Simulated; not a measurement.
# TiRh: what the sphere radii change

Aim: hold TiRh and all else fixed and vary the sphere radii, to see how far energy and properties move.

Method: DFT, PBE, all-electron LAPW, scalar-relativistic.

1 further run of the same task is left out (it didn't finish).

### 1 The structure to begin with

It takes space group P4/mmm (No. 123, tetragonal). Conventional cell: a = 2.988 Å, b = 2.988 Å, c = 3.350 Å, α = 90.00°, β = 90.00°, γ = 90.00°. Around Ti (site symmetry 4/mmm) lie 8 Rh at 2.70 Å and 4 Ti at 2.99 Å. Rh (site symmetry 4/mmm) has 8 Ti at 2.70 Å and 4 Rh at 2.99 Å as nearest neighbours.

Structure file:

```cif
data_structure
_symmetry_space_group_name_H-M 'P4/mmm'
_symmetry_Int_Tables_number 123
_cell_length_a 2.9880
_cell_length_b 2.9880
_cell_length_c 3.3500
_cell_angle_alpha 90.000
_cell_angle_beta 90.000
_cell_angle_gamma 90.000
_cell_volume 29.91
loop_
_atom_site_label
_atom_site_type_symbol
_atom_site_symmetry_multiplicity
_atom_site_Wyckoff_symbol
_atom_site_fract_x
_atom_site_fract_y
_atom_site_fract_z
_atom_site_occupancy
Ti1 Ti 1 d 0.50000 0.50000 0.50000 1
Rh1 Rh 1 a 0.00000 0.00000 0.00000 1
```

The file gives the conventional cell by its symmetry; the runs use the cell typed in the input.

The geometry is a database entry used as it stands. It may stem from high pressure or temperature, or be incomplete, so it serves as a test cell.

Atoms are numbered in the order of the input: Ti1, Rh2.

### 2 With all sphere radii typed as 0.971 Å

The input, input.yaml:

```yaml
crystal:
  lattice:
    - [2.988, 0.0, 0.0]
    - [0.0, 2.988, 0.0]
    - [0.0, 0.0, 3.35]
  atoms:
    - { symbol: Ti, position: [0.5, 0.5, 0.5] }
    - { symbol: Rh, position: [0.0, 0.0, 0.0] }
kpoints:
  mp_grid: { grid: [14, 14, 12] }
scf:
  occupations: { method: fermi_dirac, width: 0.05 }
hamiltonian:
  xc: pbe
  pseudopotentials:
    kind: all_electron
    lapw: { basis_error: 0.00025, muffin_tin_radii: { Ti: 0.971, Rh: 0.971 } }
output:
  forces: true
  stress: true
  eigenvalues: true
```

### 3 With all sphere radii typed as 1.132 Å

Changes to input.yaml since step 2:

```diff
@@ -16,3 +16,3 @@
     kind: all_electron
-    lapw: { basis_error: 0.00025, muffin_tin_radii: { Ti: 0.971, Rh: 0.971 } }
+    lapw: { basis_error: 0.00025, muffin_tin_radii: { Ti: 1.132, Rh: 1.132 } }
 output:
```

(Steps that only read results are left out.)

Before running it: what results should come out? Wanted: pressure, in all runs.

**Answer**, as computed:

| quantity | value |
| --- | --- |
| largest change of energy from «all sphere radii typed as 0.971 Å» (zero smearing) | 0.0 meV/atom (all sphere radii typed as 1.132 Å) |
| pressure, in all runs (LAPW) | 0.49 GPa |

What this shows: Across the runs the energy spans 0.0 meV/atom. A complete basis would give the same answer for any radius, so the spread shows part of the basis error. The pressure spans under 0.01 GPa (LAPW).

Cost: of two timed runs behind this (inputs of 2 atoms), the shorter needed 2 min of wall time and the longer 2.9 min, on one thread (processor not recorded). The program was a development build.
